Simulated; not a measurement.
## GePd2: computed properties

Method: DFT PBE, scalar-relativistic, plane waves, PAW.

Cutoff 420 eV; k points 6×6×10 on the computed 9-atom cell (Γ-centred); Gaussian smearing, width 0.10 eV; no spin polarisation.

The structure is relaxed at this level of theory with its symmetry kept, and needn't be the ground state of this composition.

Space group P-62m (No. 189), hexagonal, a = 6.751 Å, c = 3.516 Å. Ge on a site of symmetry -6 is surrounded by 3 Pd at 2.50 Å and 6 Pd at 2.72 Å; around Ge on a site of symmetry -62m lie 9 Pd at 2.52–2.65 Å; around Pd on its first site lie 5 Ge at 2.65–2.72 Å and 6 Pd at 2.89–2.93 Å; Pd on its second site is surrounded by 4 Ge at 2.50–2.52 Å, 6 Pd at 2.89–2.93 Å and 2 Pd at 3.13 Å.

```json
{
 "Volume per atom": "15.42 Å³",
 "Formation energy from the elements' standard states (uncorrected)": "-0.534 eV/atom",
 "Kohn–Sham band gap": "none (metal)",
 "Density of states at the Fermi level": "2.0 states/eV per cell",
 "Orbital (Löwdin) character within 0.5 eV of the Fermi level": "Pd 4d 45 %, Ge 4p 40 %, Ge 4s 7 %, unprojected 7 %",
 "Bader charge by site (e)": "Ge (2 in the cell) 0.43, Ge (1 in the cell) 0.45, Pd (3 in the cell) -0.17, Pd (3 in the cell) -0.27"
}
```

It was relaxed from a Materials Project cell. Löwdin shares on free-atom orbitals overweight diffuse shells.

Wall times with 9 atoms in the input, where recorded: PBE cell relaxation, 5.1 min; PBE single point, 6.8 min. They ran on one thread of Arm Neoverse V2. Launch command: `dft run input.yaml --threads 1 --pin off --max-ram 2560MiB --backend cpu --events-out ev --progress --plain --runs-dir out`. Each time covers all that its run computed. The hosts were shared, so the times are rough. The program was a development build.
